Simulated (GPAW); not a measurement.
ZrSeS in GPAW: the effect of functional

The system is ZrSeS, a slab with vacuum.

```
Se Zr S
1.0
     3.75002    0.00000    0.00000
    -1.87501    3.24762    0.00000
     0.00000    0.00000   24.23211
Se Zr S
2 2 2
Direct
  0.33333 0.66667 0.30951
  0.33333 0.66667 0.56680
  0.66667 0.33333 0.37618
  0.66667 0.33333 0.63348
  0.00000 0.00000 0.43320
  0.00000 0.00000 0.69049
```

The cell isn't the ideal one: the (0 0 1) slab of ZrSeS, cut from the database cell, not relaxed.

Alike in all runs:

| Property | Result |
| --- | --- |
| Program | GPAW 26.7.0 |
| Task | relaxation of the atoms |
| Cutoff | 450 eV |
| Basis | pw |
| k mesh | 5 × 5 × 1 |
| Occupations | fermi-dirac, width 0.05 eV |
| Spin | no spin polarisation |

Each run relaxes the cell or the atoms first.

```tsv
functional	potentials or basis	gap on the mesh (eV)	work function (eV)
LDA	the program's PAW data sets (release 1.2.1) made for this functional	0.72	5.61
PBEsol	PAW data sets generated in the run's folder for this functional	0.73	5.48
RPBE	the program's PAW data sets (release 1.2.1) made for this functional	?	?
vdW-DF-cx	GPAW PAW data sets (gpaw-data 1.2.1)	0.76	5.60
BEEF-vdW	GPAW PAW data sets (gpaw-data 1.2.1)	0.86	5.80
```

Problem. What does the run with functional RPBE give?

Solution. gap on the mesh 0.81 eV; work function 5.40 eV.

Caveats: the Fermi level lies in a gap; the real-space grid changes only in steps as the cell moves; without dispersion, layers of such crystals drift apart on relaxing, which shifts levels and gaps (some runs).

A k mesh can miss the band edges.

Runs at the PBE level aren't shown here.

Wall-clock times with 6 atoms in the input: LDA relaxation, 5.8 min; PBEsol relaxation, 6.3 min; BEEF-vdW relaxation, 6.3 min; vdW-DF-cx relaxation, 7.1 min; RPBE relaxation, 9.1 min. They ran on one thread of Arm Neoverse V1. This isn't a like-for-like benchmark. The hosts were shared with other jobs, which can slow a run.
